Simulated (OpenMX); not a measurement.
Crystal: NbW.

```xyz
2
Lattice="1.6174 -2.2736 0.0000 1.6174 2.2736 0.0000 0.0000 0.0000 4.5985" Properties=species:S:1:pos:R:3 pbc="T T T"
W     1.6174    0.0000    2.2992
Nb    0.0000    0.0000    0.0000
```

The cell comes from a database or a generator and needn't be the stable form of this composition.

| Property | Result |
| --- | --- |
| Program | OpenMX 3.8.5 |
| Task | single point |
| Functional | PBE |
| Potentials or basis | OpenMX 2013 PBE set, W7.0-s3p2d2f1, Nb7.0-s3p2d2, grid cutoff 400 Ry |
| k mesh | 11 × 11 × 7 |
| Occupations | fermi-dirac, width 0.05 eV |
| Spin | no spin polarisation |

On this cell: pressure 2.0 GPa; largest force under 0.003 eV/Å; band gap on the k mesh none (metal or under the smearing width).

The same run follows on a disturbed copy (atoms moved at random, drawn with an rms of 0.05 Å):

```
CELL_PARAMETERS angstrom
1.61743 -2.27363 0.00000
1.61743 2.27363 0.00000
0.00000 0.00000 4.59849
ATOMIC_POSITIONS crystal
W 0.49160 0.50511 0.50362
Nb 0.99746 0.01451 0.00311
```

**Question.** What does the disturbed cell give?

**Answer.** The energy (extrapolated to zero smearing) moves by +1.3 meV/atom; pressure 2.0 GPa; largest force 0.195 eV/Å; band gap on the k mesh none (metal or under the smearing width).

Forces on the atoms (eV/Å):
```
W    0.184  0.052 -0.028
Nb  -0.186 -0.052  0.025
```

Caveats: the basis of atomic orbitals isn't converged, which shifts pressures, moduli and gaps.

Of two timed runs behind this (PBE single point; inputs of 2 atoms), the shorter needed 4.8 min of wall time and the longer 5.8 min, on one thread of Intel Xeon Platinum 8488C (Sapphire Rapids). Launch command: `openmx NbW.dat -nt 1 > NbW.std`. The hosts were shared with other jobs.
